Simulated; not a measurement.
# Ti2C: computed properties

These are results of an electronic-structure code, DFT PBEsol, scalar-relativistic, plane waves, PAW, not measurements.

Plane waves to 420 eV, a k mesh through Γ of 18×18×18 on the computed 3-atom cell and Gaussian smearing (0.10 eV); no spin polarisation.

The structure is relaxed at this level of theory with its symmetry kept. Whether it is the stable form of this composition wasn't checked.

```
CELL_PARAMETERS angstrom
1.52640 0.88127 4.77274
-1.52640 0.88127 4.77274
0.00000 -1.76254 4.77274
ATOMIC_POSITIONS crystal
Ti 0.24582 0.24582 0.24582
Ti 0.75418 0.75418 0.75418
C 0.50000 0.50000 0.50000
```

```
Space group                                                       : R-3m (No. 166)
Volume per atom                                                   : 12.84 Å³
Formation energy from the elements' standard states (uncorrected) : -0.707 eV/atom
Kohn–Sham band gap                                                : none (metal)
Density of states at the Fermi level                              : 1.85 states/eV per cell
Löwdin character within 0.5 eV of the Fermi level                 : Ti 3d 89 %
Bulk modulus                                                      : 142 GPa
Its pressure derivative                                           : 4.9
Bader charges (e)                                                 : Ti (2 in the cell) 1.02, C (1 in the cell) -2.04
```

Time and hardware: 11 of the runs behind this (inputs of 2 to 4 atoms) needed 0.39 s to 2.5 min of wall time each (median 1.7 min), on 1 to 4 threads of Arm Neoverse V1 or Intel Xeon 6975P-C (Granite Rapids), where recorded. Some hosts were shared, so the times are rough. The program was a development build.
